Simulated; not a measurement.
# WN2 (R-3m): a series of runs

Runs on WN2. Level: PBE. Tasks: single point, equation of state.

Everything below comes from runs of the program. Logs are shortened: lines on timing, memory, paths and dates and some standing lists are left out, and cuts for length are marked.

## Step 1: The crystal as given

It takes space group R-3m (No. 166, trigonal). Conventional cell: a = 2.890 Å, b = 2.890 Å, c = 16.400 Å, α = 90.00°, β = 90.00°, γ = 120.00°. W (site symmetry -3m) has 6 W at 2.89 Å and 8 N at 2.90 to 3.06 Å as nearest neighbours. Around N (site symmetry 3m) lie 3 N at 1.70 Å.

## Step 2: Single point, PBE, 12.39 Å³/atom (volume scaled by 0.94)

input.yaml

```yaml
crystal:
  lattice:
    - [1.4155019271, 0.8172404187, 5.3550707277]
    - [-1.4155019271, 0.8172404187, 5.3550707277]
    - [0.0, -1.6344808373, 5.3550707277]
  atoms:
    - { symbol: W, position: [0.0, 0.0, 0.0] }
    - { symbol: "N", position: [0.823, 0.823, 0.823] }
    - { symbol: "N", position: [0.177, 0.177, 0.177] }
hamiltonian:
  xc: pbe
  pseudopotentials: { kind: paw }
kpoints:
  mp_grid: { grid: [11, 11, 11] }
scf:
  occupations: { method: fermi_dirac, width: 0.05 }
output:
  forces: true
  stress: true
  eigenvalues: true
```

Potentials or basis: built-in PAW.

The run is started by

```bash
dft run input.yaml --threads 2 --pin off --max-ram 5632MiB --backend cpu --events-out ev --progress --plain --runs-dir out
```

Output:

```text
Warning: RAYON_NUM_THREADS=2 ignored (pool sized by the plan → 2); use --threads N
basis.fft_grid_basis auto: the FFT boxes are laid along the combinations [[1, 0, -1], [0, 1, -1], [0, 0, 1]] of the cell's own vectors, 2.831, 2.831 and 5.599 Å long. The dense box has 20×20×40 points. Along the cell's own vectors, as sized, it would have 40×40×40, 4.00 times as many. Of the 12 symmetry operations that the crystal satisfies within crystal.symmetry.tolerance (time reversal apart; of a slab, those that keep its plane) the dense box along the cell's own vectors carries 12, and the one as laid loses 8 of those. basis.fft_grid_basis: typed keeps the cell's own vectors: state it where this run's energies or levels are differenced outside the engine with another run's, or held beside a run that keeps those vectors.
Engine: dft, x86_64-unknown-linux-gnu
Pseudopotentials: kind: paw
Pseudopotential: W, paw, valence charge 14, recommended cutoff 420 eV (normal), W.paw
Pseudopotential: N, paw, valence charge 5, recommended cutoff 420 eV (normal), N.paw
Functional definition: PBE
  parameter kappa = 0.804
  parameter beta = 0.06672455060314922
  exchange = pbe_x(kappa = kappa, mu = beta*pi^2/3)
  correlation = pbe_c(beta = beta)
Crystal: 3 atoms, lattice volume = 37.169 Å³
Basis set: ecut = 420 eV, 743 PW (Γ), FFT grids on a1−a3, a2−a3, a3, exchange–correlation on 40×40×80 points (8 copies of the dense FFT grid, shifted against one another)
Bands: 16, of which v1, the nominal top of the filled ones, is band 12 counted from 1 (11 counted from 0)
Symmetry: 12 space group operations
Space group: R-3m (ITA 166), of the structure as read, at distance tolerance 3.3e-5 Å
k-points: 146 of 1331
Non-local potential: W, projectors of the file, l = 0: 3, l = 1: 2, l = 2: 2, l = 3: 1
Non-local potential: N, projectors of the file, l = 0: 2, l = 1: 2, l = 2: 1
PAW form: soft (Blöchl's): semilocal exchange-correlation on the pseudo side does not see the compensation charge
PAW one-centre angular grid: W, 590 points (default); XC on 64 Gauss nodes
PAW one-centre angular grid: N, 110 points (default); XC on 64 Gauss nodes
Initial density: superposition of atomic densities (neutral atoms: chi_scale 0, normalization atom), corrected by the library's trained network
Initial wavefunctions: pseudopotential atomic-orbital guess
Functional: x = pbe(κ = 0.804, μ = 0.2195149727645171), c = pbe(β = 0.06672455060314922)
SCF iter   1: F=—  HF=-11144.651223 eV  |F-HF|=—  |Δ(HF+E_count)|=         —  Δρ=1.74e-2  dr2=2.15e-1  ethr=1.77e-3  ⟨swp⟩=5.5  Hψ=10296  notcnv=0
preconditioner: auto → none  [metal: Δε(μ)=0.011 eV  Ē_g=8.591 eV  σ=0.050 eV  W_gap=0.05  n_scr=4 (ndim 8)  ℏωp=24.4 eV  f_vac=0.000  D(μ)=1.96/eV (n_scr^D=22)  sad-step TF]
SCF iter   2: F=—  HF=-11144.642480 eV  |F-HF|=—  |Δ(HF+E_count)|=   8.74e-3  Δρ=1.17e-2  dr2=1.40e-1  ethr=8.96e-4  ⟨swp⟩=1.0  Hψ=3504  notcnv=0
SCF iter   3: F=—  HF=-11144.629288 eV  |F-HF|=—  |Δ(HF+E_count)|=   1.32e-2  Δρ=2.47e-3  dr2=9.28e-4  ethr=5.82e-4  ⟨swp⟩=2.0  Hψ=2899  notcnv=0
SCF iter   4: F=—  HF=-11144.629223 eV  |F-HF|=—  |Δ(HF+E_count)|=   6.55e-5  Δρ=6.54e-4  dr2=2.28e-4  ethr=3.87e-6  ⟨swp⟩=2.8  Hψ=4315  notcnv=0
SCF iter   5: F=—  HF=-11144.629198 eV  |F-HF|=—  |Δ(HF+E_count)|=   2.48e-5  Δρ=2.33e-4  dr2=1.71e-5  ethr=9.49e-7  ⟨swp⟩=1.0  Hψ=2336  notcnv=0
SCF iter   6: F=—  HF=-11144.629205 eV  |F-HF|=—  |Δ(HF+E_count)|=   7.01e-6  Δρ=4.36e-5  dr2=1.09e-6  ethr=7.12e-8  ⟨swp⟩=1.2  Hψ=2555  notcnv=0
SCF iter   7: F=-11144.629205 eV  HF=-11144.629205 eV  |F-HF|=3.92e-9  |Δ(HF+E_count)|=   1.97e-8  Δρ=5.77e-6  dr2=9.76e-9  ethr=4.17e-10  ⟨swp⟩=4.8  Hψ=8396  notcnv=0
SCF 1 converged in 7 iterations: F = -11144.629205 eV  dr2 = 9.76e-9
SCF converged after 7 iterations
Free energy (F): -11144.629205 eV
Harris-Foulkes:  -11144.629205 eV  (|F-HF|=3.92e-9)
Internal energy: -11144.610774 eV  (E = F + TS)
E sigma→0 (E₀):  -11144.619989 eV
Entropy (-TS):   -0.018431 eV (-6.144 meV/atom)
Fermi energy:    12.935102 eV
--- Per-component energies (eV) ---
  E_band       = -176.282285
  E_kinetic    = 690.096288
  E_local      = -1195.823675  (includes V_loc(G=0)·N_el)
  E_nonlocal   = 96.475030
  E_hartree    = 387.488518
  E_xc         = -380.640872
  E_vxc        = -382.950079  (∫ρ·V_xc dr)
  E_paw        = -8813.346172  (= ΣΔE_a)
  E_vpaw       = -159.057656  (= ΣTr[D̂ρ^β])
  E_aug_tail   = 0.000093  (compensation charges beyond the density's cutoff)
  E_ewald      = -1928.859984
  E_smearing   = -0.018431  (= −TS)
  E_closure    = 0.000000  (closes the sum)
  Σ components = -11144.629205   (vs F -11144.629205, Δ=0.00e0)
--- Forces (eV/Å), atoms counted from 1 ---
  atom   1  W      0.00000000     0.00000000     0.00000000
  atom   2  N      0.00000000    -0.00000000    -0.60732834
  atom   3  N     -0.00000000     0.00000000     0.60732834
  max |Σ_I F_I| component: 3.45e-31 eV/Å
--- Stress (GPa, compression-positive) ---
      -11.477849       0.000000      -0.000000
        0.000000     -11.477849      -0.000000
       -0.000000      -0.000000     -12.395651
  P = ⅓ Tr σ = -11.7838 GPa (-117.838 kbar)
--- Band table (eV; the first three rows and the last of 146) ---
  k-point 0: bands = ["-61.4138", "-25.9545", "-24.9749", "-24.9749", "-7.9991", "4.4630", "6.3377", "7.2986", "7.2986", "8.7111", "11.8074", "12.6333", "12.6333", "14.9967", "15.1993", "15.1993"]
  k-point 1: bands = ["-61.4079", "-25.9444", "-25.0507", "-24.9924", "-7.8529", "4.3005", "6.1509", "6.7060", "7.0962", "9.9189", "11.9354", "12.3569", "12.9234", "14.4894", "14.8457", "15.3677"]
  k-point 2: bands = ["-61.3919", "-25.9173", "-25.2503", "-25.0390", "-7.4201", "3.1389", "5.6375", "6.6165", "7.6543", "11.1190", "11.7628", "12.3081", "13.4193", "13.7666", "14.1335", "15.1627"]
  k-point 145: bands = ["-61.4079", "-25.9453", "-25.0507", "-24.9924", "-7.8063", "3.6322", "5.8151", "7.1104", "7.8130", "9.7446", "12.2545", "12.6181", "12.8869", "14.7205", "15.0450", "15.3382"]
```

It took 7.2 s on 2 threads of Intel Xeon at 2.50GHz (Skylake/Cascade Lake), shared host; peak memory 0.38 GiB.

Results:

```yaml
Free_energy: -11144.6292 eV
Pressure: -11.8 GPa
Largest_force: 0.607 eV/Å
Band_gap_on_the_k_mesh: none (metal or under the smearing width)
```

Caveat: the pressure holds a Pulay correction of +0.5 GPa for the finite cutoff.

## Step 3: Single point, PBE, 12.65 Å³/atom (volume scaled by 0.96)

Edit input.yaml of step 2 so:

```diff
@@ -2,5 +2,5 @@
   lattice:
-    - [1.4155019271, 0.8172404187, 5.3550707277]
-    - [-1.4155019271, 0.8172404187, 5.3550707277]
-    - [0.0, -1.6344808373, 5.3550707277]
+    - [1.425470579, 0.8229958225, 5.3927837359]
+    - [-1.425470579, 0.8229958225, 5.3927837359]
+    - [0.0, -1.645991645, 5.3927837359]
   atoms:
@@ -20 +20,5 @@
   eigenvalues: true
+  write_density: true
+  write_potential: true
+  elf: true
+  volumetric_format: npy
```

Potentials or basis: built-in PAW.

The run is started by

```bash
dft run input.yaml --threads 2 --pin off --max-ram 5632MiB --backend cpu --events-out ev --progress --plain --runs-dir out
```

It took 9.5 s on 2 threads of Intel Xeon at 2.50GHz (Skylake/Cascade Lake), shared host; peak memory 0.39 GiB.

The run converged. Its results:

| Quantity | Value |
| --- | --- |
| Free energy | -11144.5644 eV |
| Pressure | -14.5 GPa |
| Largest force | 0.511 eV/Å |
| Band gap on the k mesh | none (metal or under the smearing width) |

Caveat: the pressure holds a Pulay correction of +0.5 GPa for the finite cutoff.

## Step 4: Single point, PBE, 12.92 Å³/atom (volume scaled by 0.98)

input.yaml

```yaml
crystal:
  lattice:
    - [1.4353017212, 0.8286718351, 5.4299765232]
    - [-1.4353017212, 0.8286718351, 5.4299765232]
    - [0.0, -1.6573436703, 5.4299765232]
  atoms:
    - { symbol: W, position: [0.0, 0.0, 0.0] }
    - { symbol: "N", position: [0.823, 0.823, 0.823] }
    - { symbol: "N", position: [0.177, 0.177, 0.177] }
hamiltonian:
  xc: pbe
  pseudopotentials: { kind: paw }
kpoints:
  mp_grid: { grid: [11, 11, 11] }
scf:
  occupations: { method: fermi_dirac, width: 0.05 }
output:
  forces: true
  stress: true
  eigenvalues: true
```

The run is started by

```bash
dft run input.yaml --threads 2 --pin off --max-ram 5632MiB --backend cpu --events-out ev --progress --plain --runs-dir out
```

Wall time 7.6 s (2 threads of Intel Xeon at 2.50GHz (Skylake/Cascade Lake), shared host); peak memory 0.39 GiB.

It converged, with:

* Free energy: -11144.4870 eV
* Pressure: -16.9 GPa
* Largest force: 0.424 eV/Å
* Band gap on the k mesh: none (metal or under the smearing width)

Caveat: the pressure holds a Pulay correction of +0.5 GPa for the finite cutoff.

## Step 5: Single point, PBE, 13.18 Å³/atom

Edit input.yaml of step 4 so:

```diff
@@ -2,5 +2,5 @@
   lattice:
-    - [1.4353017212, 0.8286718351, 5.4299765232]
-    - [-1.4353017212, 0.8286718351, 5.4299765232]
-    - [0.0, -1.6573436703, 5.4299765232]
+    - [1.445, 0.834271139, 5.4666666667]
+    - [-1.445, 0.834271139, 5.4666666667]
+    - [0.0, -1.668542278, 5.4666666667]
   atoms:
@@ -20 +20,5 @@
   eigenvalues: true
+  write_density: true
+  write_potential: true
+  elf: true
+  volumetric_format: npy
```

The run is started by

```bash
dft run input.yaml --threads 2 --pin off --max-ram 5632MiB --backend cpu --events-out ev --progress --plain --runs-dir out
```

Wall time 9.6 s (2 threads of Intel Xeon at 2.50GHz (Skylake/Cascade Lake), shared host); peak memory 0.39 GiB.

The run converged. Its results:

| Quantity | Value |
| --- | --- |
| Free energy | -11144.3982 eV |
| Pressure | -19.0 GPa |
| Largest force | 0.344 eV/Å |
| Band gap on the k mesh | none (metal or under the smearing width) |

Caveat: the pressure holds a Pulay correction of +0.5 GPa for the finite cutoff.

## Step 6: Single point, PBE, 13.44 Å³/atom (volume scaled by 1.02)

Edit input.yaml of step 5 so:

```diff
@@ -2,5 +2,5 @@
   lattice:
-    - [1.445, 0.834271139, 5.4666666667]
-    - [-1.445, 0.834271139, 5.4666666667]
-    - [0.0, -1.668542278, 5.4666666667]
+    - [1.4545698153, 0.8397962744, 5.5028708123]
+    - [-1.4545698153, 0.8397962744, 5.5028708123]
+    - [0.0, -1.6795925489, 5.5028708123]
   atoms:
@@ -20,5 +20 @@
   eigenvalues: true
-  write_density: true
-  write_potential: true
-  elf: true
-  volumetric_format: npy
```

Potentials or basis: built-in PAW.

The run is started by

```bash
dft run input.yaml --threads 2 --pin off --max-ram 5632MiB --backend cpu --events-out ev --progress --plain --runs-dir out
```

It took 8.9 s on 2 threads of Intel Xeon at 2.50GHz (Skylake/Cascade Lake), shared host; peak memory 0.39 GiB.

The run converged. Its results:

- Free energy: -11144.2996 eV
- Pressure: -21.0 GPa
- Largest force: 0.269 eV/Å
- Band gap on the k mesh: none (metal or under the smearing width)

Caveat: the pressure holds a Pulay correction of +0.5 GPa for the finite cutoff.

## Step 7: Single point, PBE, 13.71 Å³/atom (volume scaled by 1.04)

Edit input.yaml of step 6 so:

```diff
@@ -2,5 +2,5 @@
   lattice:
-    - [1.4545698153, 0.8397962744, 5.5028708123]
-    - [-1.4545698153, 0.8397962744, 5.5028708123]
-    - [0.0, -1.6795925489, 5.5028708123]
+    - [1.4640153385, 0.8452496498, 5.5386047409]
+    - [-1.4640153385, 0.8452496498, 5.5386047409]
+    - [0.0, -1.6904992996, 5.5386047409]
   atoms:
```

The run is started by

```bash
dft run input.yaml --threads 2 --pin off --max-ram 5632MiB --backend cpu --events-out ev --progress --plain --runs-dir out
```

It took 8.1 s on 2 threads of Intel Xeon at 2.50GHz (Skylake/Cascade Lake), shared host; peak memory 0.39 GiB.

The run converged. Its results:

```yaml
Free_energy: -11144.1918 eV
Pressure: -22.7 GPa
Largest_force: 0.199 eV/Å
Band_gap_on_the_k_mesh: none (metal or under the smearing width)
```

Caveat: the pressure holds a Pulay correction of +0.5 GPa for the finite cutoff.

## Step 8: Single point, PBE, 13.97 Å³/atom (volume scaled by 1.06)

Edit input.yaml of step 7 so:

```diff
@@ -2,5 +2,5 @@
   lattice:
-    - [1.4640153385, 0.8452496498, 5.5386047409]
-    - [-1.4640153385, 0.8452496498, 5.5386047409]
-    - [0.0, -1.6904992996, 5.5386047409]
+    - [1.4733405284, 0.8506335507, 5.5738834293]
+    - [-1.4733405284, 0.8506335507, 5.5738834293]
+    - [0.0, -1.7012671014, 5.5738834293]
   atoms:
```

The run is started by

```bash
dft run input.yaml --threads 2 --pin off --max-ram 5632MiB --backend cpu --events-out ev --progress --plain --runs-dir out
```

Wall time 7.8 s (2 threads of Intel Xeon at 2.50GHz (Skylake/Cascade Lake), shared host); peak memory 0.4 GiB.

The run converged. Its results:

```yaml
Free_energy: -11144.0761 eV
Pressure: -24.2 GPa
Largest_force: 0.133 eV/Å
Band_gap_on_the_k_mesh: none (metal or under the smearing width)
```

Caveat: the pressure holds a Pulay correction of +0.4 GPa for the finite cutoff.

## Step 9: Equation of state, PBE

Potentials or basis: built-in PAW.

No new run: the results of the series are fitted here.

Results:

```
Equilibrium volume                        : 11.50 Å³/atom (rough: see the caveat)
Bulk modulus at fixed shape and positions : 183 GPa (rough)
```

Energy against volume, from the lowest point:
| volume (Å³/atom) | energy (meV/atom) |
| --- | --- |
| 12.390 | 0.00 |
| 12.653 | 21.61 |
| 12.917 | 47.40 |
| 13.180 | 76.99 |
| 13.444 | 109.88 |
| 13.708 | 145.80 |
| 13.971 | 184.36 |

Caveat: the minimum lies near or beyond the end of the volumes run; the cell was scaled at fixed shape and fractional positions, which overstates the stiffness of a crystal with free parameters, most of all of layers and chains.
